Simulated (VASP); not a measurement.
# MgSi in VASP: the effect of strain

MgSi:

```xyz
2
Lattice="2.7921 0.0000 0.0000 0.0000 2.7921 0.0000 0.0000 0.0000 4.1034" Properties=species:S:1:pos:R:3 pbc="T T T"
Si    1.3960    1.3960    2.0517
Mg    0.0000    0.0000    0.0000
```

The cell comes from a database or a generator and needn't be the stable form of this composition.

The cell isn't the ideal one: strain = -0.04.

Alike in all runs:

| Item | Value |
| --- | --- |
| Program | VASP 6.6.1 |
| Task | single point |
| Functional | PBE |
| Potentials or basis | VASP PAW PBE potentials, release 64 (Si, Mg) |
| Cutoff | 520 eV |
| k mesh | 9 × 9 × 7 |
| Occupations | fermi-dirac, width 0.05 eV |
| Spin | no spin polarisation |
| Strain kind | biaxial_xy |
| Further INCAR settings | ALGO = Normal; EDIFF = 1e-06 |

```csv
strain,pressure (GPa)
-0.04,5.5
-0.02,?
-0.01,1.2
0,-0.1
0.01,-1.3
0.02,-2.3
0.04,-4.1
```

**Question.** What does the run with strain -0.02 give?

**Answer.** Pressure 2.5 GPa.

Worked out: A parabola through the other rows of the pressure, of slope -140 GPa per unit of strain there, gives 2.5 GPa, against the run's 2.5.

Timing: 7 timed runs behind this (PBE single point; inputs of 2 atoms) took 13 to 15 s of wall time each (median 14 s), on one MPI rank of AMD EPYC 7R43 (Zen 3). Launch command: `mpirun -np 1 vasp_std > vasp.out`. The hosts were shared, so the times are rough.
